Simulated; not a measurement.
The system is RbSb2.

```
Sb Rb
1.0
     7.07005   -2.10118    0.00000
     7.07005    2.10118    0.00000
    -2.32642    0.00000    8.40657
Sb Rb
4 2
Direct
  0.43678 0.43678 0.68686
  0.09459 0.09459 0.11141
  0.90541 0.90541 0.88859
  0.56322 0.56322 0.31314
  0.16651 0.16651 0.69949
  0.83349 0.83349 0.30051
```

The cell comes from a database or a generator and needn't be the stable form of this composition.

| Quantity | Value |
| --- | --- |
| Program | unnamed code |
| Task | single point |
| Functional | PBE |
| Potentials or basis | built-in PAW |
| Cutoff | 420 eV (not typed: the program's choice for these potentials) |
| k mesh | 7 × 7 × 3 |
| Occupations | fermi-dirac, width 0.05 eV |
| Spin | no spin polarisation |

On this cell: pressure 0.5 GPa; largest force 0.148 eV/Å; band gap on the k mesh 0.50 eV, indirect (least direct gap 0.76 eV).

The same run follows on a disturbed copy (atoms moved at random, drawn with an rms of 0.05 Å):

```
Sb Rb
1.0
     7.07005   -2.10118    0.00000
     7.07005    2.10118    0.00000
    -2.32642    0.00000    8.40657
Sb Rb
4 2
Direct
  0.43357 0.44100 0.69192
  0.09747 0.09611 0.11371
  0.90556 0.90460 0.88434
  0.56604 0.55659 0.31617
  0.16196 0.16991 0.69727
  0.83182 0.83772 0.29898
```

Question: What changes?

Answer: The energy moves by +5.8 meV/atom; pressure 0.6 GPa; largest force 0.694 eV/Å; band gap on the k mesh 0.43 eV, indirect (least direct gap 0.67 eV).

Forces in eV/Å, atoms in the order of the input:
```
Sb   0.291 -0.123 -0.599
Sb  -0.219 -0.074  0.000
Sb  -0.168  0.111  0.664
Sb   0.138  0.107 -0.087
Rb  -0.011 -0.010  0.003
Rb  -0.031 -0.011  0.018
```

Stress tensor (GPa, compression positive):
```
 0.22 -0.09 -0.26
-0.09  0.98  0.23
-0.26  0.23  0.63
```

Caveats: odd divisions of the mesh miss points on the zone boundary, where band edges often lie, so the gap on the mesh can be too wide; spin-orbit coupling is left out, which moves the levels of the heavy elements.

A k mesh can miss the band edges.

Timing: of two timed runs behind this (PBE single point; inputs of 6 atoms), the shorter took 18 s of wall time and the longer 51 s, on 2 threads of Arm Neoverse V2. Launch command: `dft run input.yaml --threads 2 --pin off --max-ram 5120MiB --backend cpu --events-out ev --progress --plain --runs-dir out`. The hosts were shared, and the program was a development build.
